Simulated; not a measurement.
## Energy ranking of BiBr₃ structures

All numbers below come from DFT PBE, scalar-relativistic, plane waves, PAW. Settings: cutoff 420 eV, Γ-centred meshes no coarser than 0.19 Å⁻¹ for metals and 0.3 Å⁻¹ for insulators (2π included), Gaussian smearing.

Temperature and zero-point effects are left out. The comparison covers the computed candidates alone. For metals, differences of a few meV/atom aren't resolved. No dispersion correction is applied, so the spacing between layers, chains or molecules is poorly fixed, and with it the volume and density (BiBr3 C2/m, BiBr3 P31m, BiBr3 P6_3/mmc). Spin–orbit coupling is left out. No run is spin-polarised.

```
#                 started from         space group  atoms  V (Å³/atom)  ΔE (meV/atom)  gap on mesh (eV)
1                database cell       C2/m (No. 12)      8         43.4              0              2.89
2                a random cell      P31m (No. 157)      4         48.3             69              3.11
3  Ni3Sn (D0_19) type, changed  P6_3/mmc (No. 194)      8         51.5             70              2.98
4             BiF3 (D0_3) type     Fm-3m (No. 225)      4         26.5            580              0.40
5            Cu3Au (L1_2) type     Pm-3m (No. 221)      4         27.1            755              0.00
```

The lowest structure: Space group C2/m (No. 12), monoclinic, a = 7.396 Å, b = 12.829 Å, c = 7.700 Å, β = 108.3°. Bi is coordinated by 6 Br at 2.91 Å; Br on Wyckoff site i (2 atoms of the primitive cell) has 2 Bi at 2.91 Å; around Br on Wyckoff site j (4 atoms of the primitive cell) lie 2 Bi at 2.91 Å. Its energy against the elements is -0.772 eV/atom. Formation energies are uncorrected and refer to the lowest elemental structures computed at the same level.

```cif
data_structure
_symmetry_space_group_name_H-M 'C2/m'
_symmetry_Int_Tables_number 12
_cell_length_a 7.3964
_cell_length_b 12.8287
_cell_length_c 7.7003
_cell_angle_alpha 90.000
_cell_angle_beta 108.285
_cell_angle_gamma 90.000
_cell_volume 693.75
loop_
_atom_site_label
_atom_site_type_symbol
_atom_site_symmetry_multiplicity
_atom_site_Wyckoff_symbol
_atom_site_fract_x
_atom_site_fract_y
_atom_site_fract_z
_atom_site_occupancy
Bi1 Bi 4 g 0.00000 0.16629 0.00000 1
Br1 Br 4 i 0.21338 0.00000 0.23152 1
Br2 Br 8 j 0.75433 0.18029 0.22898 1
```

The second: Space group P31m (No. 157), trigonal, a = 7.583 Å, c = 3.878 Å. Bi is coordinated by 6 Br at 2.85–3.00 Å; Br has 2 Bi at 2.85–3.00 Å.

Timing: 10 of the runs behind this (inputs of 2 to 16 atoms) took 11 s to 6.9 min of wall time each (median 25 s), on 1 to 4 threads of various AMD EPYC, Arm Neoverse and Intel Xeon processors (where recorded). Launch command of the longest: `dft run input.yaml --threads 1 --pin off --max-ram 2560MiB --backend cpu --events-out ev --progress --plain --runs-dir out`. Some hosts were shared, so the times are rough. The program was a development build.
